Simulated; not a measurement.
Telling polymorphs of NaTaO3 apart by Na-23

The numbers come from a DFT calculation (PBE, plane waves and PAW, scalar-relativistic, 420 eV cutoff). Q(Na-23) = 104.0 mb, I = 3/2. The cells come from the Materials Project (computed, not necessarily observed phases), with the atoms as given or relaxed (PBE, cell held). Calculated pressures reach 5 GPa in size in them. Spin–orbit coupling is left out, which moves gradients at and beside heavy atoms (Ta) by some per cent and at some sites by far more.

**Question.** Rank the structures by their largest Na-23 |C_Q|, smallest first.
A.
NaTaO3
```cif
data_NaTaO3
_symmetry_space_group_name_H-M 'Pnma'
_symmetry_Int_Tables_number 62
_cell_length_a 5.5200
_cell_length_b 7.7747
_cell_length_c 5.4539
_cell_angle_alpha 90.000
_cell_angle_beta 90.000
_cell_angle_gamma 90.000
loop_
_atom_site_label
_atom_site_type_symbol
_atom_site_symmetry_multiplicity
_atom_site_Wyckoff_symbol
_atom_site_fract_x
_atom_site_fract_y
_atom_site_fract_z
Na Na 4 c 0.9731 0.7500 0.9955
Ta Ta 4 b 0.0000 0.5000 0.5000
O9 O 8 d 0.7899 0.4631 0.2091
O17 O 4 c 0.5150 0.7500 0.0721
```
B.
NaTaO3
Space group Fd-3m:1 (No. 227); a = 10.4976 Å.

```csv
site,Wyckoff,site symmetry,x,y,z
Na,16c,.-3m,0.6250,0.3750,0.8750
Ta,16d,.-3m,0.1250,0.1250,0.6250
O,48f,2.mm,0.1949,0.5000,0.0000
```
C.
NaTaO3
Space group Cmcm (No. 63); a = 7.7255, b = 7.8077, c = 7.8203 Å.

| site | Wyckoff | site symmetry | x | y | z |
| --- | --- | --- | --- | --- | --- |
| Na1 | 4c | m2m | 0.5000 | 0.5118 | 0.2500 |
| Na3 | 4c | m2m | 0.5000 | 0.0024 | 0.2500 |
| Ta | 8d | -1 | 0.2500 | 0.7500 | 0.5000 |
| O9 | 8g | ..m | 0.7084 | 0.7435 | 0.2500 |
| O13 | 8f | m.. | 0.5000 | 0.2916 | 0.0404 |
| O17 | 8e | 2.. | 0.2935 | 0.0000 | 0.5000 |

**Answer.** A (1.51 MHz), C (2.50 MHz), B (5.77 MHz).

Timing: 3 timed runs behind this (inputs of 20 atoms) took 21 to 85 s of wall time each, on one thread of Arm Neoverse V1 or Arm Neoverse V2. Launch command of the longest: `dft run input.yaml --threads 1 --pin off --max-ram 3072MiB --backend cpu --events-out ev --progress --plain --runs-dir out`. The hosts were shared, so the times are rough. The program was a development build.
